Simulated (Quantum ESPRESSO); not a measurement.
Crystal: TaC.

```
Ta C
1.0
     0.00000    2.22300    2.22300
     2.22300    0.00000    2.22300
     2.22300    2.22300    0.00000
Ta C
1 1
Direct
  0.00000 0.00000 0.00000
  0.50000 0.50000 0.50000
```

| Item | Value |
| --- | --- |
| Program | Quantum ESPRESSO 7.5 |
| Task | phonons |
| Functional | PBEsol |
| Potentials or basis | GBRV 1.5 PBEsol |
| Cutoff | 612 eV |
| Density cutoff | 4898 eV |
| k mesh | 10 × 10 × 10 |
| Occupations | cold, width 0.136 eV |
| Spin | no spin polarisation |
| Mixing beta | 0.5 |
| Most SCF iterations | 120 |
| SCF threshold | 4e-10 Ry |

The cell and the atoms were relaxed first, to 10.91 Å³/atom (a = 3.137 Å, b = 3.137 Å, c = 3.137 Å, α = 60.00°, β = 60.00°, γ = 60.00°), and the response was taken there.

Task: Which optical modes does the crystal have at the zone centre, and which show in infrared and Raman spectra?

Result: The optical modes are T1u. Infrared active: T1u. None is Raman active.

Optical modes at Γ, degenerate ones joined:
| cm⁻¹ | components | symmetry | active in |
| --- | --- | --- | --- |
| 571 | 3 | T1u | IR |

Run time: the PBEsol phonon run behind this took 2.1 min (wall time) on one thread of Arm Neoverse V2. The host was shared with other jobs.
